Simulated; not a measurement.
**LaSi**

Method: PBE, scalar-relativistic; no spin polarisation; PAW, 420 eV, 8×8×4 k-mesh, Gaussian smearing of 0.05 eV; PAW files: the program's generated set soft_2.

```
La Si
1.0
     2.29330   -6.73219    0.00000
     2.29330    6.73219    0.00000
     0.00000    0.00000    6.63899
La Si
4 4
Direct
  0.27522 0.72478 0.25000
  0.72478 0.27522 0.75000
  0.55138 0.44862 0.25000
  0.44862 0.55138 0.75000
  0.09128 0.90872 0.93708
  0.90872 0.09128 0.06292
  0.90872 0.09128 0.43708
  0.09128 0.90872 0.56292
```

The chain of runs began from a structure of the Materials Project database, expanded in volume; all values here are this work's own. Such entries can be computed or ordered models and not known phases.

Q: Which orbitals carry the states at the Fermi level, and how many states are there?

A: Within 0.1 eV of it: La 5d 68 %, Si 3p 18 % (shares among the projected shells). The density of states at the Fermi level is about 6.6 states/eV per cell, averaged over 0.3 eV.

Density of states (tetrahedra, averaged over 0.5 eV; states/eV per cell of 8 atoms; energy in eV from the Fermi level; projections on Löwdin-orthogonalised atomic orbitals, summed over sites):

```csv
E,total,La 4f,La 5d,Si 3p,Si 3s,La 6s
-6.60,1.8,0.0,0.3,0.3,1.0,0.1
-6.10,1.5,0.0,0.2,0.3,0.8,0.1
-5.60,1.4,0.0,0.3,0.3,0.7,0.1
-5.10,1.9,0.0,0.4,0.3,1.0,0.0
-4.60,0.3,0.0,0.1,0.1,0.2,0.0
-4.10,0.1,0.0,0.0,0.1,0.0,0.0
-3.60,1.6,0.0,0.3,0.9,0.1,0.2
-3.10,4.3,0.1,0.8,2.6,0.1,0.4
-2.60,5.3,0.1,1.4,3.1,0.1,0.4
-2.10,6.7,0.2,2.1,3.8,0.2,0.3
-1.60,7.7,0.2,2.5,4.3,0.2,0.2
-1.10,6.0,0.2,2.9,2.4,0.1,0.1
-0.60,3.2,0.1,2.0,0.7,0.1,0.2
-0.10,6.5,0.4,4.3,1.2,0.1,0.3
0.40,5.0,0.6,3.3,0.7,0.1,0.2
0.90,7.4,2.0,3.8,0.9,0.2,0.2
1.40,11.3,6.0,3.6,0.8,0.2,0.2
1.90,34.9,30.0,3.1,0.7,0.2,0.3
2.40,60.7,57.0,2.7,0.5,0.1,0.1
```

Scalar-relativistic only: spin–orbit splittings of the heavy atoms' levels are missing.

Run time: the PBE single point behind this (8 atoms in its input) needed 67 s (wall time) on 4 threads of Arm Neoverse V1, with a peak memory of 1.5 GiB. Command: `dft run input.yaml --threads 4 --pin off --max-ram 8192MiB --backend cpu --events-out ev --progress --plain --runs-dir out`. The host was shared with other jobs. The program was a development build.
